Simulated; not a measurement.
Space group Pm-3m (No. 221). a = 4.095 Å, b = 4.095 Å, c = 4.095 Å, α = 90.00°, β = 90.00°, γ = 90.00°
```
atom site symmetry x y z
   Y    1a m-3m  0.0000  0.0000  0.0000
  Pd    3c    4/mm.m  0.0000  0.5000  0.5000
```

Equation of state of this YPd3 structure (not necessarily the ground state), with shape and atoms relaxed at each volume where symmetry leaves them free. It has no gap at any of these volumes. Theory: DFT r2SCAN, scalar-relativistic, plane waves, PAW.

Cutoff 500 eV; k points 10×10×10 on the computed 4-atom cell (Γ-centred); Gaussian smearing, width 0.10 eV; no spin polarisation.

```json
{"V (Å³/atom)": "16.136", "E − E(largest V) (meV/atom)": "6.48", "P (GPa)": "9.86"}
{"V (Å³/atom)": "16.651", "E − E(largest V) (meV/atom)": "-16.37", "P (GPa)": "4.51"}
{"V (Å³/atom)": "17.166", "E − E(largest V) (meV/atom)": "-23.46", "P (GPa)": "0.01"}
{"V (Å³/atom)": "17.681", "E − E(largest V) (meV/atom)": "-17.30", "P (GPa)": "-3.76"}
{"V (Å³/atom)": "18.196", "E − E(largest V) (meV/atom)": "0.00", "P (GPa)": "-6.93"}
```

Fit a third-order Birch–Murnaghan equation to E(V).

V0 = 17.17 Å³/atom, B0 = 137 GPa, B0' = 4.8.

Cost: 5 runs of about 2.7 core-minutes in all, on Arm Neoverse V1 (shared hosts).